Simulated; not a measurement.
Structure from Materials Project entry mp-2061 (possibly hypothetical), not relaxed further.

ThTl$_{3}$: DFT, r2SCAN, all-electron PAW with datasets made for the crystal, scalar-relativistic.

```yaml
crystal:
  lattice:
    - [4.80347449, 0.0, 0.0]
    - [0.0, 4.80347449, 0.0]
    - [0.0, 0.0, 4.80347449]
  atoms:
    - { symbol: Th, position: [0.0, 0.0, 0.0] }
    - { symbol: Tl, position: [0.5, 0.0, 0.5] }
    - { symbol: Tl, position: [0.0, 0.5, 0.5] }
    - { symbol: Tl, position: [0.5, 0.5, 0.0] }
kpoints:
  mp_grid: { grid: [9, 9, 9] }
  band_path:
    path:
      - [0.0, 0.0, 0.0]
      - [0.0, 0.5, 0.0]
      - [0.5, 0.5, 0.0]
      - [0.0, 0.0, 0.0]
      - [0.5, 0.5, 0.5]
      - [0.0, 0.5, 0.0]
      - [0.5, 0.5, 0.5]
      - [0.5, 0.5, 0.0]
    npoints: 8
scf:
  occupations: { method: fermi_dirac, width: 0.08 }
hamiltonian:
  xc: r2scan
  pseudopotentials: { kind: all_electron, datasets: crystal }
output:
  forces: true
  stress: true
  eigenvalues: true
  efg: { contact_densities: true }
```

Output:

```
hamiltonian.pseudopotentials.datasets: crystal makes datasets for this crystal and solves the spheres of its atoms anew in each pass: cutoff 320.0 eV, the density's 2240.0 eV; for an error of 0.50 meV an atom under PBE, 2.0 meV for the cell; an energy difference from a run of another recipe may be off by several times the error for the cell, under r2SCAN by more, where some 0.1 meV an atom stays at smaller errors; Tl in spheres of 1.376 Å, 21 of its electrons in bands; Th in spheres of 1.376 Å, 22 of its electrons in bands
Tl, Th: output.efg is read without spin–orbit coupling, which moves field gradients at and beside such atoms by some per cent and up to a factor of two; PAW files take it under magnetization.noncollinear and magnetization.spin_orbit
Engine: dft
Pseudopotentials: kind: all_electron
Pseudopotential: Th, paw, valence charge 22, recommended cutoff 320 eV (normal), Koelling and Harmon's equation, gaussian nucleus
Pseudopotential: Tl, paw, valence charge 21, recommended cutoff 320 eV (normal), Koelling and Harmon's equation, gaussian nucleus
Functional definition: r2SCAN
  parameter k0 = 0.174
  parameter k1 = 0.065
  parameter a1 = 4.9479
  exchange = r2scan_x(k0 = k0, k1 = k1, a1 = a1)
  correlation = r2scan_c
Crystal: 4 atoms, lattice volume = 110.832 Å³
Basis set: ecut = 320 eV, 1419 PW (Γ), exchange–correlation on 120×120×120 points (27 copies of the dense FFT grid, shifted against one another)
Bands: 51, of which v1, the nominal top of the filled ones, is band 43 counted from 1 (42 counted from 0)
Symmetry: 48 space group operations
Space group: Pm-3m (ITA 221), of the structure as read, at distance tolerance 4.8e-5 Å
k-points: 35 of 729
Non-local potential: Th, projectors of the file, l = 0: 2, l = 1: 2, l = 2: 3, l = 3: 2
Non-local potential: Tl, projectors of the file, l = 0: 3, l = 1: 2, l = 2: 2
PAW form: soft (Blöchl's): semilocal exchange-correlation on the pseudo side does not see the compensation charge
PAW one-centre angular grid: Th, 974 points (default); XC on its mesh's 1799 points in the sphere
PAW one-centre angular grid: Tl, 590 points (default); XC on its mesh's 1811 points in the sphere
Initial density: superposition of atomic densities (neutral atoms: chi_scale 0, normalization atom)
Initial wavefunctions: pseudopotential atomic-orbital guess
Functional: x = r2scan, c = r2scan; τ floored in thin density (d = 2e-4 eV/Å³)
iter 1 solved again at ethr=4.68e-3 eV; its pass at ethr=1.00e-1 eV (dr2=3.98e0 eV) is discarded
SCF iter   1: F=—  HF=-2371916.714714 eV  |F-HF|=—  |Δ(HF+E_count)|=         —  Δρ=5.19e-2  dr2=4.09e0  dr2_τ=3.03e-2  ethr=4.68e-3  ⟨swp⟩=2.5  Hψ=8233  notcnv=0
preconditioner: auto → Kerker (q_TF=auto, 2.610 Å⁻¹)  [metal: Δε(μ)=0.016 eV  Ē_g=13.263 eV  σ=0.080 eV  W_gap=0.05  n_scr=26 (ndim 8)  ℏωp=24.7 eV  f_vac=0.000  D(μ)=2.72/eV (n_scr^D=18)]
SCF iter   2: F=—  HF=-2371916.124334 eV  |F-HF|=—  |Δ(HF+E_count)|=   5.90e-1  Δρ=3.35e-2  dr2=1.84e0  dr2_τ=7.41e-3  ethr=4.68e-3  ⟨swp⟩=4.6  Hψ=4102  notcnv=0
iter 3 solved again at ethr=1.05e-4 eV; its pass at ethr=2.16e-3 eV (dr2=8.95e-2 eV) is discarded
SCF iter   3: F=—  HF=-2371915.460655 eV  |F-HF|=—  |Δ(HF+E_count)|=   6.64e-1  Δρ=6.82e-3  dr2=8.92e-2  dr2_τ=4.95e-3  ethr=1.05e-4  ⟨swp⟩=2.0  Hψ=8383  notcnv=0
SCF iter   4: F=—  HF=-2371915.467005 eV  |F-HF|=—  |Δ(HF+E_count)|=   6.35e-3  Δρ=5.41e-3  dr2=5.01e-2  dr2_τ=3.84e-3  ethr=1.05e-4  ⟨swp⟩=4.5  Hψ=4106  notcnv=0
SCF iter   5: F=—  HF=-2371915.497126 eV  |F-HF|=—  |Δ(HF+E_count)|=   3.01e-2  Δρ=1.99e-3  dr2=1.03e-2  dr2_τ=6.01e-4  ethr=5.90e-5  ⟨swp⟩=4.6  Hψ=4835  notcnv=0
SCF iter   6: F=—  HF=-2371915.508862 eV  |F-HF|=—  |Δ(HF+E_count)|=   1.17e-2  Δρ=1.04e-3  dr2=2.64e-3  dr2_τ=4.01e-5  ethr=1.21e-5  ⟨swp⟩=3.5  Hψ=4049  notcnv=0
SCF iter   7: F=—  HF=-2371915.509668 eV  |F-HF|=—  |Δ(HF+E_count)|=   8.05e-4  Δρ=6.62e-4  dr2=1.21e-3  dr2_τ=1.31e-6  ethr=3.11e-6  ⟨swp⟩=4.1  Hψ=3970  notcnv=0
SCF iter   8: F=—  HF=-2371915.509644 eV  |F-HF|=—  |Δ(HF+E_count)|=   2.42e-5  Δρ=3.85e-4  dr2=4.48e-4  dr2_τ=2.58e-6  ethr=1.42e-6  ⟨swp⟩=3.0  Hψ=3678  notcnv=0
SCF iter   9: F=—  HF=-2371915.509702 eV  |F-HF|=—  |Δ(HF+E_count)|=   5.87e-5  Δρ=2.29e-4  dr2=1.68e-4  dr2_τ=5.30e-8  ethr=5.27e-7  ⟨swp⟩=3.0  Hψ=3514  notcnv=0
SCF iter  10: F=—  HF=-2371915.509728 eV  |F-HF|=—  |Δ(HF+E_count)|=   2.54e-5  Δρ=1.01e-4  dr2=3.17e-5  dr2_τ=2.97e-7  ethr=1.97e-7  ⟨swp⟩=3.7  Hψ=3627  notcnv=0
SCF iter  11: F=—  HF=-2371915.509733 eV  |F-HF|=—  |Δ(HF+E_count)|=   5.17e-6  Δρ=2.62e-5  dr2=1.35e-6  dr2_τ=7.68e-9  ethr=3.73e-8  ⟨swp⟩=3.9  Hψ=3746  notcnv=0
SCF iter  12: F=—  HF=-2371915.509734 eV  |F-HF|=—  |Δ(HF+E_count)|=   6.92e-7  Δρ=1.52e-5  dr2=2.75e-7  dr2_τ=2.82e-9  ethr=1.58e-9  ⟨swp⟩=4.0  Hψ=4071  notcnv=0
SCF iter  13: F=—  HF=-2371915.509734 eV  |F-HF|=—  |Δ(HF+E_count)|=   3.53e-7  Δρ=4.82e-6  dr2=3.33e-8  dr2_τ=1.04e-9  ethr=3.23e-10  ⟨swp⟩=4.0  Hψ=4164  notcnv=0
SCF iter  14: F=—  HF=-2371915.509741 eV  |F-HF|=—  |Δ(HF+E_count)|=   6.71e-6  Δρ=5.93e-6  dr2=1.31e-8  dr2_τ=5.10e-9  ethr=3.92e-11  ⟨swp⟩=4.3  Hψ=4689  notcnv=0
SCF iter  15: F=—  HF=-2371915.509741 eV  |F-HF|=—  |Δ(HF+E_count)|=   1.75e-7  Δρ=7.36e-6  dr2=8.49e-8  dr2_τ=4.14e-10  ethr=1.54e-11  ⟨swp⟩=4.9  Hψ=4575  notcnv=0
SCF iter  16: F=-2371915.509741 eV  HF=-2371915.509741 eV  |F-HF|=1.58e-8  |Δ(HF+E_count)|=   6.01e-8  Δρ=3.18e-6  dr2=1.39e-8  dr2_τ=3.13e-11  ethr=1.54e-11  ⟨swp⟩=4.7  Hψ=4462  notcnv=0
SCF 1 converged in 16 iterations: F = -2371915.509741 eV  dr2 = 1.39e-8
  Residual-converged pass: ⟨swp⟩=3.0  Hψ=2702  notcnv=0  max |occ|·‖R‖ = 6.6e-6 eV (tolerance 6.7e-6 eV)  dr2=1.39e-8  dr2_τ=2.95e-11  dr2_onsite=3.55e-8  max |Δocc| = 2.4e-9
  greatest PAW one-centre occupation: 1.029 electrons in one spin orbital (limit 2), on the Tl atom at site 3 (counted from 0), in its partial waves of l = 0
NSCF: frozen V_eff on 57 k-points
SCF converged after 16 iterations
Free energy (F): -2371915.509741 eV
Harris-Foulkes:  -2371915.509741 eV  (|F-HF|=1.58e-8)
Internal energy: -2371915.453111 eV  (E = F + TS)
E sigma→0 (E₀):  -2371915.481426 eV
Entropy (-TS):   -0.056630 eV (-14.157 meV/atom)
Past the cutoff: the bands carry plane waves up to 2.50 times it, of which those up to 1.5 times it add -0.001552 eV an atom, each by itself; the spheres take 0.000920 eV an atom off the energy for waves past 2.50 times it
Past the cutoffs: a stress includes 0.0018 GPa for waves and charges beyond them, in addition to the slope of what the spheres take
In the spheres:  the bands' charges fall short by 3.1e-6 e at most (sound up to 1e-3)
Fermi energy:    18.541082 eV
--- Per-component energies (eV) ---
  The terms above E_closure are by the made datasets' own strengths, without shells solved beside the bands.
--- Forces (eV/Å), atoms counted from 1 ---
  atom   1  Th    -0.00000000     0.00000000    -0.00000000
  atom   2  Tl    -0.00000000     0.00000000     0.00000000
  atom   3  Tl    -0.00000000    -0.00000000    -0.00000000
  atom   4  Tl    -0.00000000     0.00000000     0.00000000
  max |Σ_I F_I| component: 4.18e-28 eV/Å
--- Stress (GPa, compression-positive) ---
        0.126108       0.000000      -0.000000
       -0.000000       0.126108       0.000000
        0.000000       0.000000       0.126108
  P = ⅓ Tr σ = 0.1261 GPa (1.261 kbar)
--- PAW observables at the nuclei: V_zz in 10²¹ V/m², potentials from the cell's mean, atoms counted from 1 ---
  atom   1  Th V_zz =    -0.000000   η = 0.0000   by run symmetry: forbidden
            electrostatic potential = -20417.720427 V   contact ρ = 30976091.664939 e/Å³
  atom   2  Tl V_zz =   +37.463014   η = 0.0000   by run symmetry: allowed
            electrostatic potential = -17138.638490 V   contact ρ = 15241093.412718 e/Å³
  atom   3  Tl V_zz =   +37.463014   η = 0.0000   by run symmetry: allowed
            electrostatic potential = -17138.638490 V   contact ρ = 15241093.412718 e/Å³
  atom   4  Tl V_zz =   +37.463014   η = 0.0000   by run symmetry: allowed
            electrostatic potential = -17138.638489 V   contact ρ = 15241093.412717 e/Å³
--- Band table (eV; the first three rows and the last of 35) ---
  k-point 0: bands = ["-110.7977", "-110.7975", "-110.7975", "-68.1731", "-68.1731", "-68.1639", "-68.1639", "-68.1639", "-55.4112", "-55.4112", "-55.4112", "-55.3830", "-55.3830", "-55.3830", "-55.3827", "-55.3827", "-55.3827", "-22.8556", "-0.3396", "-0.3396", "-0.3396", "6.0656", "6.0656", "6.0656", "6.0837", "6.2615", "6.2615", "6.5434", "6.5434", "6.5434", "6.7489", "6.7489", "6.9765", "7.0355", "7.0355", "7.0355", "8.3244", "14.0267", "14.0267", "17.2452", "17.2452", "17.2452", "19.4448", "19.4448", "19.4448", "20.3565"]
  k-point 1: bands = ["-110.7977", "-110.7975", "-110.7975", "-68.1731", "-68.1731", "-68.1639", "-68.1639", "-68.1639", "-55.4112", "-55.4112", "-55.4111", "-55.3830", "-55.3830", "-55.3830", "-55.3827", "-55.3827", "-55.3827", "-22.8554", "-0.3603", "-0.3418", "-0.3418", "6.0731", "6.0921", "6.0921", "6.1051", "6.2751", "6.2835", "6.5356", "6.5534", "6.5534", "6.7353", "6.7490", "6.9615", "7.0033", "7.0033", "7.0355", "8.4419", "13.6701", "14.0723", "17.2236", "17.2236", "17.4617", "19.1309", "19.3428", "19.3428", "20.3582"]
  k-point 2: bands = ["-110.7977", "-110.7975", "-110.7975", "-68.1731", "-68.1731", "-68.1639", "-68.1639", "-68.1639", "-55.4111", "-55.4111", "-55.4110", "-55.3832", "-55.3830", "-55.3830", "-55.3828", "-55.3828", "-55.3827", "-22.8548", "-0.4118", "-0.3472", "-0.3472", "6.0933", "6.1647", "6.1685", "6.1685", "6.3101", "6.3448", "6.5146", "6.5783", "6.5783", "6.6931", "6.7486", "6.9133", "6.9133", "6.9186", "7.0355", "8.7863", "12.8498", "14.2022", "17.1320", "17.1320", "17.9702", "18.4183", "19.2172", "19.2172", "20.3626"]
  k-point 34: bands = ["-110.7976", "-110.7976", "-110.7976", "-68.1731", "-68.1731", "-68.1639", "-68.1639", "-68.1639", "-55.4165", "-55.4078", "-55.4078", "-55.3861", "-55.3861", "-55.3861", "-55.3801", "-55.3801", "-55.3801", "-22.8508", "-0.4261", "-0.4211", "-0.4211", "6.2007", "6.2167", "6.2347", "6.2347", "6.3727", "6.3727", "6.3905", "6.5865", "6.6004", "6.6004", "6.6308", "6.6308", "6.9566", "6.9566", "6.9777", "11.9571", "12.2108", "12.2108", "15.5079", "16.7396", "16.9239", "16.9239", "20.1789", "20.1843", "20.1843"]
```

Cost: a run of the calculation behind this (4 atoms in its input) took 2 min of wall time on one thread (processor not recorded). The program was a development build.
